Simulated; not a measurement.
Here is a calculation.

File input.yaml:

```yaml
crystal:
  lattice:
    - [0.0, 2.8699375197, 2.8699375197]
    - [2.8699375197, 0.0, 2.8699375197]
    - [2.8699375197, 2.8699375197, 0.0]
  atoms:
    - { symbol: Gd, position: [0.0, 0.0, 0.0], spin: 7.0 }
    - { symbol: P, position: [0.5, 0.5, 0.5] }
hamiltonian:
  xc: pbesol
  pseudopotentials: { kind: paw }
magnetization:
  spin_polarized: true
kpoints:
  mp_grid: { grid: [8, 8, 8] }
  band_path:
    path:
      - [[0.0, 0.0, 0.0], [0.5, 0.0, 0.5], [0.5, 0.25, 0.75], [0.375, 0.375, 0.75], [0.0, 0.0, 0.0], [0.5, 0.5, 0.5], [0.625, 0.25, 0.625], [0.5, 0.25, 0.75], [0.5, 0.5, 0.5], [0.375, 0.375, 0.75]]
      - [[0.625, 0.25, 0.625], [0.5, 0.0, 0.5]]
    npoints: 14
scf:
  occupations: { method: fermi_dirac, width: 0.05 }
  n_extra_bands: 6
output:
  forces: true
  stress: true
  eigenvalues: true
  fatbands: true
  write_density: true
  write_potential: true
  elf: true
  volumetric_format: npy
```

Potentials or basis: built-in PAW.

Launch:

```bash
$ dft run input.yaml --threads 2 --pin off --max-ram 5632MiB --backend cpu --events-out ev --progress --plain --runs-dir out
```

(1) Estimate the band gap on the k mesh.

(2) What does it give for the site moments?

Results:

(1) none (metal or under the smearing width).

(2) Gd +6.93; P -0.07 μB.

Caveat: spin-orbit coupling is left out, which moves the levels of the heavy elements; a cell with one magnetic atom can't hold antiferromagnetic order, which such compounds often take; without U or exact exchange the f levels are misplaced, which can shift volumes.

Timing: the PBEsol band structure behind this (2 atoms in its input) took 6.6 s of wall time on 2 threads of Arm Neoverse V1, with a peak memory of 0.37 GiB. The host was shared, so the time is rough. The program was a development build.
